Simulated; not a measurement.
# Cl on a S site in Li2S

Theory: DFT PBEsol, scalar-relativistic, plane waves, PAW. Settings: 420 eV cutoff, 2×2×2 k-mesh, shifted by half a step, Gaussian smearing of 0.01 eV, collinear spin in charge 0 alone.

Host crystal, relaxed:

```
Li S
1.0
     0.00000    2.82744    2.82744
     2.82744    0.00000    2.82744
     2.82744    2.82744    0.00000
Li S
2 1
Cartesian
  4.2412 4.2412 4.2412
  1.4137 1.4137 1.4137
  0.0000 0.0000 0.0000
```

Supercell of 48 atoms, rows in host cell vectors: 1 1 -3; -3 1 1; 1 1 1. Atoms relax at the host's cell, keeping the symmetry that the supercell leaves at the site. The cell is small, so energies carry finite-size errors of tenths of an eV. The host's Kohn–Sham gap is 3.20 eV. Atoms are taken from and returned to the elements' standard states. Charged cells are corrected for image charges with the computed static dielectric tensor (mean 7.5) and aligned with the host's potential at far atoms (alignment terms reach 0.18 eV; the program doubts the alignment in some charges, where it is up to 0.18 eV). No band-filling term is added, and the Fermi level counts from the host's valence band top.

Defect: Cl on a S site at (0.000, 0.000, 0.000) of the host cell.

**Question.** What is the formation energy of the neutral defect?

**Answer.** 1.47 eV.

**Question.** Does the neutral defect carry a moment, and how do its surroundings relax?

**Answer.** It changes the cell's moment by 0.50 μB (a fraction, from partly filled bands). The nearest neighbours before are 8 Li at 2.45 Å; after relaxation the atoms near the site are 8 Li at 2.62 Å; the largest move is 0.17 Å.

**Question.** Charges +1, 0, -1 were computed. Which is stable where in the gap?

**Answer.** Among the charges computed the stable one is +1 at the valence band top and stays so across the gap. In charge 0, -1 the extra carrier would gain by moving to a band edge of the host, so it isn't bound in the gap. In charge 0, -1 the cell has partly filled bands: a level of the defect may be part filled, the carrier may sit in the host's bands, or levels may cross between the k points, so transitions that involve it are doubtful. Levels between neighbouring charges: (+1/0) 3.24 eV, (0/-1) 3.81 eV.

Time and hardware: 7 of the runs behind this needed 0.98 to 57 s of wall time each (median 4.5 s), on 1 to 8 threads of Arm Neoverse V1 or Arm Neoverse V2 (where recorded). For example: PBEsol single point, 4.5 s on 4 threads; PBEsol relaxation (3 runs), 13 to 57 s each on 4 threads. Launch command of the longest: `dft run input.yaml --threads 4 --pin off --max-ram 6144MiB --backend cpu --events-out ev --progress --plain --runs-dir out`. This isn't a like-for-like benchmark. Some machines were shared, and the program was a development build.
